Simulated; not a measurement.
# BaAg₂SnS₄ single point

input.yaml

```yaml
crystal:
  lattice:
    - [-3.559746, 4.054224, 3.42339]
    - [3.559746, -4.054224, 3.42339]
    - [3.559746, 4.054224, -3.42339]
  atoms:
    - { symbol: Ba, position: [0.0, 0.0, 0.0] }
    - { symbol: Sn, position: [0.5, 0.0, 0.5] }
    - { symbol: Ag, position: [0.2041, 0.5, 0.7041] }
    - { symbol: Ag, position: [0.7959, 0.5, 0.2959] }
    - { symbol: S, position: [0.5335, 0.3959, 0.5262] }
    - { symbol: S, position: [0.8697, 0.0073, 0.4738] }
    - { symbol: S, position: [0.4665, 0.9927, 0.8624] }
    - { symbol: S, position: [0.1303, 0.6041, 0.1376] }
  symmetry: { tolerance: 0.0003 }
kpoints:
  mp_grid: { grid: [5, 5, 5], shift: [0, 0, 0] }
  band_path:
    path:
      - [0.0, 0.0, 0.0]
      - [0.5, -0.5, 0.5]
      - [0.57174682, -0.42825318, 0.42825318]
      - [0.42825318, 0.42825318, -0.42825318]
      - [0.0, 0.0, 0.0]
      - [-0.44273587, 0.44273587, 0.44273587]
      - [0.44273587, -0.44273587, 0.55726413]
      - [0.5, -0.5, 0.5]
      - [0.0, 0.0, 0.0]
      - [0.5, 0.0, 0.0]
      - [0.25, 0.25, 0.25]
    npoints: 6
magnetization:
  spin_polarized: false
scf:
  occupations: { method: fermi_dirac }
  lower_state_search: "off"
  max_iter: 200
hamiltonian:
  pseudopotentials: { kind: paw }
  xc: pbe
basis:
  ecutwfc: 420
  fft_grid_basis: typed
output:
  forces: true
  stress: true
  eigenvalues: true
  bader: true
  populations: true
  elf: true
  write_potential: true
  volumetric_format: npy
  dos:
    e_range: [-12, 8]
    de: 0.05
    projected: { site_lists: { Ag: [Ag], Ba: [Ba], S: [S], Sn: [Sn] } }
checkpoint:
  read: saved_state
```

The run starts from an earlier solution of this cell. 

Excerpt of what it printed:

```
Pseudopotentials: kind: paw
Pseudopotential: Ba, paw, valence charge 10, recommended cutoff 420 eV (normal), Ba.paw
Pseudopotential: Sn, paw, valence charge 14, recommended cutoff 420 eV (normal), Sn.paw
Pseudopotential: Ag, paw, valence charge 19, recommended cutoff 420 eV (normal), Ag.paw
Pseudopotential: S, paw, valence charge 6, recommended cutoff 420 eV (normal), S.paw
Functional definition: PBE
  exchange = pbe_x(kappa = kappa, mu = beta*pi^2/3)
  correlation = pbe_c(beta = beta)
Crystal: 8 atoms, lattice volume = 197.626 Å³
Basis set: ecut = 420 eV, 3885 PW (Γ), exchange–correlation on 90×90×90 points (8 copies of the dense FFT grid, shifted against one another)
Bands: 52, of which v1, the nominal top of the filled ones, is band 43 counted from 1 (42 counted from 0)
Symmetry: 4 space group operations
Space group: I222 (ITA 23), of the structure as read, at distance tolerance 1.7e-3 Å
k-points: 27 of 125 (time reversal used)
Initial density: read from a saved state, or passed on in memory by an earlier SCF of this step, an earlier step, the calling program or the single point that the run made first
Functional: x = pbe(κ = 0.804, μ = 0.2195), c = pbe(β = 0.0667)
Free energy (F): -30769.2511 eV
Harris-Foulkes:  -30769.2511 eV  (|F-HF|=1.46e-10)
Internal energy: -30769.2493 eV  (E = F + TS)
E sigma→0 (E₀):  -30769.2502 eV
Entropy (-TS):   -0.0017 eV (-0.217 meV/atom)
Fermi energy:    8.8948 eV
--- Per-component energies (eV) ---
  E_band       = -904.5102
  E_kinetic    = 1840.3676
  E_local      = -9004.7423  (includes V_loc(G=0)·N_el)
  E_nonlocal   = 303.5377
  E_hartree    = 4126.2050
  E_xc         = -1307.5977
  E_vxc        = -1049.8561  (∫ρ·V_xc dr)
  E_paw        = -19575.4660  (= ΣΔE_a)
  E_vpaw       = -1246.2257  (= ΣTr[D̂ρ^β])
  E_aug_tail   = 0.0006  (compensation charges beyond the density's cutoff)
  E_ewald      = -7151.5542
  E_smearing   = -0.0017  (= −TS)
--- Stress (GPa, compression-positive) ---
        2.4940       0.0000       0.0000
        0.0000       2.5918       0.0000
        0.0000       0.0000       2.5075
  P = ⅓ Tr σ = 2.5311 GPa (25.311 kbar)
--- Löwdin populations: 8 sites ---
  site symbol       q [e]
     0     Ba      8.3495
     1     Sn     13.1924
     2     Ag     18.5032
     3     Ag     18.5032
     4      S      6.7088
     5      S      6.7088
     6      S      6.7088
     7      S      6.7088
  spilling = 0.0072 (of n_electrons = 86.0000)
```

Absolute energies hang on the potentials; compare differences alone.

Origin: a database entry at a rescaled volume.

Time and hardware: the run behind this (8 atoms in its input) took 2.5 min of wall time on one thread (processor not recorded). The program was a development build.
